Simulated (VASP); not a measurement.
MgO2: relaxation of cell and atoms with PBE+D4

MgO2:

```
Mg O
1.0
     4.82861    0.00000    0.00000
     0.00000    4.82861    0.00000
     0.00000    0.00000    4.82861
Mg O
4 8
Direct
  0.00000 0.00000 0.00000
  0.50000 0.00000 0.50000
  0.50000 0.50000 0.00000
  0.00000 0.50000 0.50000
  0.58942 0.91058 0.08942
  0.91058 0.08942 0.58942
  0.08942 0.58942 0.91058
  0.41058 0.41058 0.41058
  0.58942 0.58942 0.58942
  0.91058 0.41058 0.08942
  0.08942 0.91058 0.41058
  0.41058 0.08942 0.91058
```

The cell is a database's computed one.

```yaml
Program: VASP 6.6.1
Task: relaxation of cell and atoms
Functional: PBE
Dispersion: D4
Potentials_or_basis: VASP PAW PBE potentials, release 64 (Mg, O)
Cutoff: 600 eV
k_mesh: 6 × 6 × 6
Occupations: fermi-dirac, width 0.05 eV
Spin: no spin polarisation
Further_INCAR_settings: ALGO = Normal; EDIFF = 1e-06; IBRION = 2; EDIFFG = -0.01; NSW = 60; ISIF = 3
```

```json
{"Relaxed volume": "9.55 Å³/atom", "Relaxed cell": "a = 4.857 Å, b = 4.857 Å, c = 4.857 Å, α = 90.00°, β = 90.00°, γ = 90.00°", "Space group after relaxing (to 0.05 Å)": "Pa-3 (No. 205)", "Energy gained by relaxing": "1.3 meV/atom", "Ionic steps": "5", "Pressure after relaxing": "0.0 GPa", "Largest force after relaxing": "0.003 eV/Å", "Band gap on the k mesh": "3.86 eV, indirect (least direct gap 3.97 eV)", "Dispersion energy per atom": "-0.138 eV"}
```

Forces on the atoms (eV/Å):
```
Mg   0.000  0.000  0.000
Mg   0.000  0.000  0.000
Mg   0.000  0.000  0.000
Mg   0.000  0.000  0.000
O   -0.002  0.002 -0.002
O    0.002 -0.002 -0.002
O   -0.002 -0.002  0.002
O    0.002  0.002  0.002
O   -0.002 -0.002 -0.002
O    0.002  0.002 -0.002
O   -0.002  0.002  0.002
O    0.002 -0.002  0.002
```

The path:
```tsv
step	energy change (eV)	largest force (eV/Å)	pressure (GPa)	volume (Å³)
1	0.0000	0.1052	2.60	112.58
2	-0.0087	0.2600	-0.98	115.08
3	-0.0137	0.1286	0.37	114.13
4	-0.0154	0.0605	-0.18	114.81
5	-0.0159	0.0032	0.00	114.58
```

Final structure:
```cif
data_structure
_symmetry_space_group_name_H-M 'P 1'
_symmetry_Int_Tables_number 1
_cell_length_a 4.8571
_cell_length_b 4.8571
_cell_length_c 4.8571
_cell_angle_alpha 90.000
_cell_angle_beta 90.000
_cell_angle_gamma 90.000
_cell_volume 114.58
loop_
_atom_site_label
_atom_site_type_symbol
_atom_site_fract_x
_atom_site_fract_y
_atom_site_fract_z
_atom_site_occupancy
Mg1 Mg 0.00000 0.00000 0.00000 1
Mg2 Mg 0.50000 0.00000 0.50000 1
Mg3 Mg 0.50000 0.50000 0.00000 1
Mg4 Mg 0.00000 0.50000 0.50000 1
O1 O 0.58940 0.91060 0.08940 1
O2 O 0.91060 0.08940 0.58940 1
O3 O 0.08940 0.58940 0.91060 1
O4 O 0.41060 0.41060 0.41060 1
O5 O 0.58940 0.58940 0.58940 1
O6 O 0.91060 0.41060 0.08940 1
O7 O 0.08940 0.91060 0.41060 1
O8 O 0.41060 0.08940 0.91060 1
```

Levels at points of the mesh, in eV from the valence-band top:
```tsv
k point	band 25	band 26	band 27	band 28	band 29	band 30	band 31	band 32
(0.00, 0.00, 0.00)	-0.47	-0.47	0.00	0.00	4.47	4.47	4.47	4.48
(0.50, 0.00, 0.00)	-0.70	-0.70	-0.12	-0.12	3.91	3.91	4.34	4.34
(0.50, 0.50, 0.00)	-0.48	-0.48	-0.48	-0.48	4.12	4.12	4.12	4.12
(0.50, 0.50, 0.50)	-0.55	-0.55	-0.55	-0.55	4.41	4.41	4.41	4.41
```

It took 4 min on 1 thread of Intel(R) Xeon(R) 6975P-C (Granite Rapids), on a shared host, peak memory 0.3 GiB.

A k mesh can miss the band edges. As with any semilocal functional, this PBE gap is likely too small.
